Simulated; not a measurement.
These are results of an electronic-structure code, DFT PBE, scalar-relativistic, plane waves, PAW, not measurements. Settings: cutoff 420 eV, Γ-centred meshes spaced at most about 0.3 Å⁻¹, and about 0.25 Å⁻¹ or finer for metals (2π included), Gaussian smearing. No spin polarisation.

All energies are static (0 K, no zero-point motion).

Compare these two cells of CoSn2, each relaxed at this level.

A. Space group I4/mmm (No. 139), tetragonal, a = 6.177 Å, c = 6.454 Å. Co is surrounded by 8 Sn at 2.66–2.79 Å and 1 Co at 2.77 Å; Sn is surrounded by 4 Co at 2.66–2.79 Å, 2 Sn at 2.96 Å and 4 Sn at 3.21–3.23 Å.

B. Space group I4/mcm (No. 140), tetragonal, a = 6.375 Å, c = 5.491 Å. Co has 2 Co at 2.75 Å and 8 Sn at 2.75 Å; around Sn lie 4 Co at 2.75 Å, 3 Sn at 2.99–3.14 Å and 8 Sn at 3.36–3.47 Å.

Question: Which is lower in energy, and by how much?

Answer: B is lower, by 206 meV/atom. A has space group I4/mmm (No. 139), 20.5 Å³/atom and no gap on its mesh; B has space group I4/mcm (No. 140), 18.6 Å³/atom and no gap. Counting all near atoms (those within 1.25 times the shortest distance at each site), A has Co 9, Sn 10 and B has Co 10, Sn 11. The denser one is the lower, and pressure would at first widen the difference. Origin: A, invented; B, reached from a cell as deposited in COD.

A magnetic state wasn't ruled out in cells without spin, among them I4/mcm. Cells relaxed within their symmetry can be saddle points.

The calculation clearly favours the I4/mcm cell, in line with the CuAl2-type structure known for CoSn2. The number of Co–Sn contacts doesn't explain the preference: Co has eight Sn neighbours in both cells, at similar distances, so Co 3d–Sn 5p bonding is available in each. What differs is how the rest of the structure is joined up. In B, each Co has two close Co neighbours and forms chains along c, whereas in A it has only one and forms pairs. B also packs Sn more densely, although its shortest Sn–Sn contact is slightly longer than that in A. The lower energy therefore probably comes from more extended metallic bonding and better space filling, rather than from stronger individual Sn–Sn bonds. The energies alone can't separate these contributions. A gap of 206 meV/atom is large for two polymorphs of an intermetallic, and vibrational contributions are unlikely to reverse it. The comparison doesn't establish whether B is stable against separation into CoSn and Sn.
